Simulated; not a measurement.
What does the program print for the nuclei with this input?

The cell is a computed structure from the Materials Project (it need not be an observed phase), taken as it stands.

```yaml
crystal:
  lattice:
    - [9.9676988343, 0.0, 0.0]
    - [0.0, 6.78739399, 0.0]
    - [-2.2679064968, 0.0, 9.8305812528]
  atoms:
    - { symbol: Sn, position: [0.25190975, 0.92408612, 0.12885938] }
    - { symbol: Sn, position: [0.74809025, 0.42408612, 0.37114062] }
    - { symbol: Sn, position: [0.74809025, 0.07591388, 0.87114062] }
    - { symbol: Sn, position: [0.25190975, 0.57591388, 0.62885938] }
    - { symbol: Cl, position: [0.3085503, 0.0837502, 0.94832572] }
    - { symbol: Cl, position: [0.6914497, 0.5837502, 0.55167428] }
    - { symbol: Cl, position: [0.6914497, 0.9162498, 0.05167428] }
    - { symbol: Cl, position: [0.3085503, 0.4162498, 0.44832572] }
    - { symbol: Cl, position: [0.43787406, 0.57280507, 0.81120469] }
    - { symbol: Cl, position: [0.56212594, 0.07280507, 0.68879531] }
    - { symbol: Cl, position: [0.56212594, 0.42719493, 0.18879531] }
    - { symbol: Cl, position: [0.43787406, 0.92719493, 0.31120469] }
    - { symbol: Cl, position: [0.18940028, 0.89517298, 0.56954132] }
    - { symbol: Cl, position: [0.81059972, 0.39517298, 0.93045868] }
    - { symbol: Cl, position: [0.81059972, 0.10482702, 0.43045868] }
    - { symbol: Cl, position: [0.18940028, 0.60482702, 0.06954132] }
    - { symbol: Cl, position: [0.07110489, 0.41560919, 0.68909001] }
    - { symbol: Cl, position: [0.92889511, 0.91560919, 0.81090999] }
    - { symbol: Cl, position: [0.92889511, 0.58439081, 0.31090999] }
    - { symbol: Cl, position: [0.07110489, 0.08439081, 0.18909001] }
kpoints:
  mp_grid: { grid: [3, 4, 3] }
scf:
  occupations: { method: fermi_dirac, width: 0.02 }
hamiltonian:
  xc: pbe
  pseudopotentials: { kind: paw }
output:
  forces: true
  stress: true
  populations: true
  efg:
    quadrupole_moments_barn: { Sn: -0.132, Cl: -0.08112 }
    contact_densities: true
  write_density: true
  write_potential: true
  elf: true
  volumetric_format: npy
```

The quadrupole moment typed for Sn is that of the 23.9 keV Mössbauer state of ¹¹⁹Sn; the ground state has I = 1/2 and no quadrupole moment.

```sh
dft run input.yaml --threads 1 --pin off --max-ram 3072MiB --backend cpu --events-out ev --progress --plain --runs-dir out
```

Of the output, the block on the nuclei alone is shown; the set-up, the SCF iterations, energies, forces and stress are cut. One atom of each set with nearly equal values is shown.

```
--- PAW observables at the nuclei: V_zz in 10²¹ V/m², potentials from the cell's mean, atoms counted from 1 ---
  atom   1  Sn V_zz =    +0.567496   η = 0.8050   by run symmetry: allowed   C_q = -1.8113 MHz
            electrostatic potential = -8162.990261 V   contact ρ = 1236296.568845 e/Å³
  atom   5  Cl V_zz =   +25.459930   η = 0.0221   by run symmetry: allowed   C_q = -49.9390 MHz
            electrostatic potential = -1771.357284 V   contact ρ = 24097.583430 e/Å³
  atom   9  Cl V_zz =   +25.349745   η = 0.0107   by run symmetry: allowed   C_q = -49.7228 MHz
            electrostatic potential = -1771.350252 V   contact ρ = 24097.578506 e/Å³
  atom  13  Cl V_zz =   +25.456719   η = 0.0104   by run symmetry: allowed   C_q = -49.9327 MHz
            electrostatic potential = -1771.344947 V   contact ρ = 24097.638295 e/Å³
  atom  17  Cl V_zz =   +25.024506   η = 0.0141   by run symmetry: allowed   C_q = -49.0849 MHz
            electrostatic potential = -1771.329586 V   contact ρ = 24097.538494 e/Å³
```

Hardware: 1 thread of Arm Neoverse V1 (aarch64; 8 cores open to the job, memory cap 3.0 GiB, no GPU), a shared host with a load of 0.9 a core. Wall time 1.9 min, CPU time 1.9 min, peak memory 1.2 GiB.

The largest force is 0.3 eV/Å, so the atoms aren't at the calculated equilibrium and relaxing them would move these values. Without spin–orbit coupling (the program notes it for Sn) the gradients can shift by some per cent, and by up to a factor of two, as the program warns.
